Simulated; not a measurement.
The system is MnIr.

```
CELL_PARAMETERS angstrom
1.32460 0.76476 4.23986
-1.32460 0.76476 4.23986
0.00000 -1.52951 4.23986
ATOMIC_POSITIONS crystal
Ir 0.00000 0.00000 0.00000
Mn 0.50000 0.50000 0.50000
```

The cell comes from a database or a generator and needn't be the stable form of this composition.

Base run:

```yaml
Program: an electronic-structure code
Functional: PBEsol
Potentials_or_basis: all-electron LAPW, scalar-relativistic
Cutoff: 300 eV
Density_cutoff: 1201 eV
Basis_error_allowed: 0.001 eV/atom
k_mesh: 12 × 12 × 12
Occupations: fermi-dirac, width 0.05 eV
Spin: collinear spin, ferromagnetic start
Starting_moments: "[0.6, 4.0] μB"
Hubbard_terms: Ir d U = 4 eV, Mn d U = 4 eV
```

Its results: pressure 39.2 GPa; net moment 4.52 μB per cell; site moments Ir +0.27; Mn +4.16 μB.

Question: The run is repeated on the same cell with these changes: hubbard terms from Ir d U = 4 eV, Mn d U = 4 eV to none. What comes out?

Answer: Pressure -7.7 GPa; net moment 1.20 μB per cell; site moments Ir -0.06; Mn +1.26 μB.

Caveats: the magnetic state may not be the lowest (some runs); U is the effective U less J, on atomic orbitals that reach past the spheres (some runs); the pressure on the cell as given is tens of GPa (some runs); the U is typed as a test and isn't derived for this compound (some runs); the moment fell far below its start of 4 μB, so a state of higher moment may lie lower in energy (some runs).

Not every run made on this cell is shown here.

Of two timed runs behind this (inputs of 2 atoms), the shorter took 95 s of wall time and the longer 15 min, on 2 threads of Arm Neoverse V1. Among them: PBEsol band structure, 95 s. Launch command: `dft run input.yaml --threads 2 --pin off --max-ram 6144MiB --backend cpu --events-out ev --progress --plain --runs-dir out`. The hosts were shared, and the program was a development build.
